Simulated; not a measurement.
Level of theory: DFT PBE, scalar-relativistic, plane waves, PAW. Settings: cutoff 420 eV, Γ-centred meshes spaced at most about 0.3 Å⁻¹, and about 0.25 Å⁻¹ or finer for metals (2π included), Gaussian smearing. No spin polarisation.

Each guess is relaxed in cell and atoms at zero pressure, on a coarse mesh first where it starts far from rest and then on a converged one. The steps can't lower the symmetry of the start, but it can rise. Energies are static (0 K, no zero-point motion).

Two unrelaxed guesses for Hf3Si2:

A.

Space group Pmmm (No. 47). a = 4.026 Å, b = 4.953 Å, c = 5.971 Å, α = 90.00°, β = 90.00°, γ = 90.00°
```tsv
atom	site	symmetry	x	y	z
Hf	1c	mmm	0.0000	0.0000	0.5000
Hf	1b	mmm	0.5000	0.0000	0.0000
Hf	1a	mmm	0.0000	0.0000	0.0000
Si	1h	mmm	0.5000	0.5000	0.5000
Si	1d	mmm	0.5000	0.0000	0.5000
```

B.

Space group P6/mmm (No. 191). a = 4.032 Å, b = 4.032 Å, c = 6.552 Å, α = 90.00°, β = 90.00°, γ = 120.00°
```json
{"atom": "Hf", "site": "2c", "symmetry": "-6m2", "x": "0.3333", "y": "0.6667", "z": "0.0000"}
{"atom": "Hf", "site": "1b", "symmetry": "6/mmm", "x": "0.0000", "y": "0.0000", "z": "0.5000"}
{"atom": "Si", "site": "2d", "symmetry": "-6m2", "x": "0.3333", "y": "0.6667", "z": "0.5000"}
```

Problem. Which guess leads to the lower structure, and by how much?

Solution. B ends lower, by 0.74 eV/atom. A: Pmmm at 23.8 Å³/atom → P4/mmm at 26.2 Å³/atom; B: P6/mmm at 18.4 Å³/atom → P6/mmm at 21.3 Å³/atom. Counting Si atoms around Hf (those within 1.25 times the shortest such distance or 1.15 times the sum of covalent radii; a plus sign parts nearer from farther groups; the shortest distance is added where it is long for a bond; a slash parts the counts of unlike sites), the end of A has Hf 2/4+8 from 3.8 Å and the end of B has Hf 2/6. The end of A holds Si–Si chains (shortest 2.24 Å); in the end of B the shortest Si–Si distance is 2.82 Å, near bonding range too. End of A. Conventional cell: a = 5.414 Å, c = 4.474 Å. Hf on a site of symmetry mmm has 2 Hf at 2.71 Å and 2 Si at 2.71 Å; around Hf on a site of symmetry 4/mmm lie 4 Hf at 2.71 Å; Si on its first site has 2 Si at 2.24 Å; 1 more site not described. End of B. Conventional cell: a = 4.890 Å, c = 5.134 Å. Around Hf on a site of symmetry -6m2 lie 2 Si at 2.57 Å and 3 Hf at 2.82 Å; Hf on a site of symmetry 6/mmm has 6 Si at 2.82 Å; Si is surrounded by 2 Hf at 2.57 Å, 3 Hf at 2.82 Å and 3 Si at 2.82 Å.

Ends held by symmetry can be saddle points. Neither end is the lowest form computed: that has space group P4/mbm (No. 127), is reached from a Materials Project cell and lies 1.28 eV/atom below the better end. Even the lowest of the cells shown lies +0.48 eV/atom against the elements. Spin–orbit coupling, which can matter for Hf, is left out. Some types were kept out of the candidates beforehand, so the set may lack a known form.
